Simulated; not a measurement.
# ZrRh: one candidate structure

Aim: relax ZrRh from this start, structure listed in a database for this formula (Cmcm, No. 63), and see where it ends.

Computed with an electronic-structure code (DFT PBE, scalar-relativistic, plane waves, PAW, unless a step's input says otherwise).

## (1) The system as given

It takes space group Cmcm (No. 63, orthorhombic). Conventional cell: a = 3.428 Å, b = 19.643 Å, c = 4.299 Å, α = 90.00°, β = 90.00°, γ = 90.00°. Zr (site symmetry m2m) has 8 Rh at 2.70 to 2.89 Å as nearest neighbours. Zr (site symmetry m2m) has 5 Rh at 2.69 to 2.80 Å as nearest neighbours. Rh (site symmetry m2m) is surrounded by 8 Zr at 2.75 to 3.22 Å and 4 Rh at 3.07 to 3.09 Å. Rh (site symmetry m2m) is surrounded by 7 Zr at 2.69 to 2.80 Å and 2 Rh at 3.07 Å.

As a file:

```
CELL_PARAMETERS angstrom
1.71409 -9.82165 0.00000
1.71409 9.82165 0.00000
0.00000 0.00000 4.29947
ATOMIC_POSITIONS crystal
Zr 0.56171 0.43829 0.25000
Zr 0.69501 0.30499 0.75000
Zr 0.30499 0.69501 0.25000
Zr 0.43829 0.56171 0.75000
Rh 0.94356 0.05644 0.25000
Rh 0.05644 0.94356 0.75000
Rh 0.83197 0.16803 0.75000
Rh 0.16803 0.83197 0.25000
```

## (2) A first look at the start

input.yaml

```yaml
crystal:
  lattice:
    - [1.7140914941, -9.8216507467, 0.0]
    - [1.7140914941, 9.8216507467, 0.0]
    - [0.0, 0.0, 4.29947311]
  atoms:
    - { symbol: Zr, position: [0.56171346, 0.43828654, 0.25] }
    - { symbol: Zr, position: [0.69500642, 0.30499358, 0.75] }
    - { symbol: Zr, position: [0.30499358, 0.69500642, 0.25] }
    - { symbol: Zr, position: [0.43828654, 0.56171346, 0.75] }
    - { symbol: Rh, position: [0.94356369, 0.05643631, 0.25] }
    - { symbol: Rh, position: [0.05643631, 0.94356369, 0.75] }
    - { symbol: Rh, position: [0.83197158, 0.16802842, 0.75] }
    - { symbol: Rh, position: [0.16802842, 0.83197158, 0.25] }
basis:
  ecutwfc: 420
kpoints:
  mp_grid: { grid: [6, 6, 4] }
hamiltonian:
  xc: pbe
scf:
  occupations: { method: gaussian, width: 0.1 }
  lower_state_search: "off"
output:
  forces: true
  stress: true
  eigenvalues: true
```

Command:

```bash
$ dft run input.yaml --threads 4 --pin off --max-ram 10240MiB --backend cpu --events-out ev --progress --plain --runs-dir out
```

The log of the run:

```text
Warning: RAYON_NUM_THREADS=4 ignored (pool sized by the plan → 4); use --threads N
basis.fft_grid_basis auto: the FFT boxes are laid along the combinations [[1, 1, 0], [0, 1, 0], [0, 0, 1]] of the cell's own vectors, 3.428, 9.970 and 4.299 Å long. The dense box has 24×72×30 points. Along the cell's own vectors, as sized, it would have 72×72×30, 3.00 times as many. Of the 8 symmetry operations that the crystal satisfies within crystal.symmetry.tolerance (time reversal apart; of a slab, those that keep its plane) the dense box along the cell's own vectors carries 8, and the one as laid loses 4 of those. basis.fft_grid_basis: typed keeps the cell's own vectors: state it where this run's energies or levels are differenced outside the engine with another run's, or held beside a run that keeps those vectors.
Engine: dft, x86_64-unknown-linux-gnu
Pseudopotentials: kind: paw
Pseudopotential: Zr, paw, valence charge 12, recommended cutoff 420 eV (normal), Zr.paw
Pseudopotential: Rh, paw, valence charge 17, recommended cutoff 420 eV (normal), Rh.paw
Functional definition: PBE
  parameter kappa = 0.804
  parameter beta = 0.06672455060314922
  exchange = pbe_x(kappa = kappa, mu = beta*pi^2/3)
  correlation = pbe_c(beta = beta)
Crystal: 8 atoms, lattice volume = 144.765 Å³
Basis set: ecut = 420 eV, 2843 PW (Γ), FFT grids on a1+a2, a2, a3, exchange–correlation on 48×144×60 points (8 copies of the dense FFT grid, shifted against one another)
Bands: 70, of which v1, the nominal top of the filled ones, is band 58 counted from 1 (57 counted from 0)
Symmetry: 8 space group operations
Space group: Cmcm (ITA 63), of the structure as read, at distance tolerance 5.3e-5 Å
k-points: 39 of 144
Non-local potential: Zr, projectors of the file, l = 0: 3, l = 1: 2, l = 2: 2, l = 3: 2
Non-local potential: Rh, projectors of the file, l = 0: 3, l = 1: 2, l = 2: 2, l = 3: 1
PAW form: soft (Blöchl's): semilocal exchange-correlation on the pseudo side does not see the compensation charge
PAW one-centre angular grid: Zr, 590 points (default); XC on 64 Gauss nodes
PAW one-centre angular grid: Rh, 590 points (default); XC on 64 Gauss nodes
Initial density: superposition of atomic densities (neutral atoms: chi_scale 0, normalization atom), corrected by the library's trained network
Initial wavefunctions: pseudopotential atomic-orbital guess
Functional: x = pbe(κ = 0.804, μ = 0.2195149727645171), c = pbe(β = 0.06672455060314922)
SCF iter   1: F=—  HF=-42353.447912 eV  |F-HF|=—  |Δ(HF+E_count)|=         —  Δρ=4.57e-3  dr2=2.97e-2  ethr=1.77e-3  ⟨swp⟩=4.5  Hψ=8152  notcnv=0
preconditioner: auto → Kerker (q_TF=auto, 2.629 Å⁻¹)  [metal: Δε(μ)=0.024 eV  Ē_g=4.427 eV  σ=0.100 eV  W_gap=0.13  n_scr=50 (ndim 8)  ℏωp=22.3 eV  f_vac=0.000  D(μ)=2.06/eV (n_scr^D=10)]
SCF iter   2: F=—  HF=-42353.448431 eV  |F-HF|=—  |Δ(HF+E_count)|=   5.19e-4  Δρ=2.76e-3  dr2=1.09e-2  ethr=2.56e-5  ⟨swp⟩=2.0  Hψ=3924  notcnv=0
SCF iter   3: F=—  HF=-42353.446303 eV  |F-HF|=—  |Δ(HF+E_count)|=   2.13e-3  Δρ=5.81e-4  dr2=6.97e-4  ethr=9.39e-6  ⟨swp⟩=2.0  Hψ=3535  notcnv=0
SCF iter   4: F=—  HF=-42353.446267 eV  |F-HF|=—  |Δ(HF+E_count)|=   3.60e-5  Δρ=2.02e-4  dr2=6.74e-5  ethr=6.01e-7  ⟨swp⟩=1.8  Hψ=2823  notcnv=0
SCF iter   5: F=—  HF=-42353.446268 eV  |F-HF|=—  |Δ(HF+E_count)|=   1.24e-6  Δρ=4.80e-5  dr2=3.98e-6  ethr=5.81e-8  ⟨swp⟩=2.0  Hψ=3421  notcnv=0
SCF iter   6: F=—  HF=-42353.446267 eV  |F-HF|=—  |Δ(HF+E_count)|=   4.89e-7  Δρ=1.21e-5  dr2=3.06e-7  ethr=3.43e-9  ⟨swp⟩=2.0  Hψ=3461  notcnv=0
SCF iter   7: F=-42353.446267 eV  HF=-42353.446267 eV  |F-HF|=2.77e-8  |Δ(HF+E_count)|=   1.62e-8  Δρ=4.25e-6  dr2=3.85e-8  ethr=8.62e-11  ⟨swp⟩=7.8  Hψ=9520  notcnv=0
SCF 1 converged in 7 iterations: F = -42353.446267 eV  dr2 = 3.85e-8
SCF converged after 7 iterations
Free energy (F): -42353.446267 eV
Harris-Foulkes:  -42353.446267 eV  (|F-HF|=2.77e-8)
Internal energy: -42353.435906 eV  (E = F + TS)
E sigma→0 (E₀):  -42353.441087 eV
Entropy (-TS):   -0.010361 eV (-1.295 meV/atom)
Fermi energy:    17.641338 eV
--- Per-component energies (eV) ---
  E_band       = -890.340115
  E_kinetic    = 3631.288475
  E_local      = -10400.525459  (includes V_loc(G=0)·N_el)
  E_nonlocal   = 1737.711391
  E_hartree    = 3716.422314
  E_xc         = -1538.340988
  E_vxc        = -1883.221408  (∫ρ·V_xc dr)
  E_paw        = -26164.547372  (= ΣΔE_a)
  E_vpaw       = -1408.438162  (= ΣTr[D̂ρ^β])
  E_aug_tail   = 0.003638  (compensation charges beyond the density's cutoff)
  E_ewald      = -13335.447907
  E_smearing   = -0.010361  (= −TS)
  E_closure    = -0.000000  (closes the sum)
  Σ components = -42353.446267   (vs F -42353.446267, Δ=0.00e0)
--- Forces (eV/Å), atoms counted from 1 ---
  atom   1  Zr    -0.00000000     0.05765016     0.00000000
  atom   2  Zr    -0.00000000    -0.00366227     0.00000000
  atom   3  Zr     0.00000000     0.00366227     0.00000000
  atom   4  Zr     0.00000000    -0.05765016     0.00000000
  atom   5  Rh     0.00000000     0.06511302     0.00000000
  atom   6  Rh    -0.00000000    -0.06511302     0.00000000
  atom   7  Rh    -0.00000000     0.09066821     0.00000000
  atom   8  Rh     0.00000000    -0.09066821     0.00000000
  max |Σ_I F_I| component: 2.78e-17 eV/Å
--- Stress (GPa, compression-positive) ---
        1.030471      -0.000000       0.000000
       -0.000000       1.939222       0.000000
        0.000000       0.000000       3.021838
  P = ⅓ Tr σ = 1.9972 GPa (19.972 kbar)
--- Band table (eV; the first three rows and the last of 39) ---
  k-point 0: bands = ["-60.9107", "-60.9106", "-60.8532", "-60.8472", "-31.5501", "-31.5159", "-31.4311", "-31.3893", "-28.8665", "-28.8663", "-28.8655", "-28.8360", "-28.8044", "-28.7991", "-28.7986", "-28.7914", "-28.7431", "-28.7335", "-28.7129", "-28.6705", "-9.6885", "-9.6563", "-9.5452", "-9.5407", "-9.5373", "-9.5135", "-9.4438", "-9.3737", "-9.3709", "-9.3311", "-9.3165", "-9.2940", "10.9713", "12.5489", "12.5582", "12.7632", "12.9420", "12.9578", "13.0163", "13.3959", "13.7018", "13.7795", "14.1492", "14.2437", "14.3276", "14.6762", "14.7573", "14.8111", "14.8415", "14.8934", "15.4842", "15.6816", "15.6919", "15.9187", "16.3441", "16.6441", "18.1048", "18.4428", "18.6400", "18.6775", "19.0851", "19.1765", "19.4173", "19.6600", "19.7854", "19.8656", "19.9399", "20.2119", "20.2552", "20.6422"]
  k-point 1: bands = ["-60.9106", "-60.9105", "-60.8524", "-60.8482", "-31.5490", "-31.5248", "-31.4329", "-31.4035", "-28.8705", "-28.8670", "-28.8405", "-28.8281", "-28.8041", "-28.7986", "-28.7982", "-28.7904", "-28.7417", "-28.7348", "-28.7041", "-28.6745", "-9.6959", "-9.6765", "-9.6373", "-9.6352", "-9.4755", "-9.4376", "-9.4329", "-9.3874", "-9.3691", "-9.3456", "-9.3345", "-9.3077", "11.6562", "13.0071", "13.0331", "13.1204", "13.2524", "13.3624", "13.3815", "13.8525", "13.9854", "14.2390", "14.2881", "14.3014", "14.4748", "14.6420", "14.7125", "14.7689", "15.1351", "15.2027", "15.4474", "15.5230", "15.6528", "15.7551", "15.8644", "16.5522", "17.5904", "17.9230", "18.2390", "18.5419", "18.5650", "18.6931", "19.0160", "19.0543", "19.2760", "19.6268", "19.7107", "19.9921", "20.0172", "20.0809"]
  k-point 2: bands = ["-60.9104", "-60.9104", "-60.8504", "-60.8504", "-31.5408", "-31.5408", "-31.4262", "-31.4262", "-28.8685", "-28.8685", "-28.8155", "-28.8155", "-28.8019", "-28.8019", "-28.7980", "-28.7980", "-28.7382", "-28.7382", "-28.6864", "-28.6864", "-9.7521", "-9.7521", "-9.5825", "-9.5825", "-9.5127", "-9.5127", "-9.4165", "-9.4165", "-9.3360", "-9.3360", "-9.3294", "-9.3294", "13.0150", "13.0150", "13.6440", "13.6440", "13.8603", "13.8603", "14.0843", "14.0843", "14.2593", "14.2593", "14.4671", "14.4671", "14.7558", "14.7558", "14.9586", "14.9586", "15.2053", "15.2053", "15.3388", "15.3388", "15.6002", "15.6002", "15.9265", "15.9265", "17.0525", "17.0525", "17.8652", "17.8652", "18.4729", "18.4729", "18.6963", "18.6963", "19.0664", "19.0664", "19.1213", "19.1213", "19.2237", "19.2237"]
  k-point 38: bands = ["-60.9104", "-60.9104", "-60.8504", "-60.8504", "-31.5407", "-31.5407", "-31.4263", "-31.4263", "-28.8686", "-28.8686", "-28.8131", "-28.8131", "-28.8043", "-28.8043", "-28.7980", "-28.7980", "-28.7382", "-28.7382", "-28.6864", "-28.6864", "-9.7032", "-9.7032", "-9.6792", "-9.6792", "-9.4463", "-9.4463", "-9.4165", "-9.4165", "-9.3546", "-9.3546", "-9.3293", "-9.3293", "13.2535", "13.2535", "13.5604", "13.5604", "13.6997", "13.6997", "13.9628", "13.9628", "14.2804", "14.2804", "14.3477", "14.3477", "14.6401", "14.6401", "15.0884", "15.0884", "15.3365", "15.3365", "15.3800", "15.3800", "15.6908", "15.6908", "15.9748", "15.9748", "16.9645", "16.9645", "17.9091", "17.9091", "18.3682", "18.3682", "18.6009", "18.6009", "18.8851", "18.8851", "19.2862", "19.2862", "19.3145", "19.3145"]
```

It took 7.4 s on 4 threads of Intel Xeon Platinum 8259CL at 2.50GHz (Skylake/Cascade Lake), shared host; peak memory 0.79 GiB.

From the probe: pressure 2.0 GPa, largest force 0.09 eV/Å, gap on this mesh none (metal). By this gap the next run takes a mesh of 12×12×10.

(Continued in part 2 of 2.)
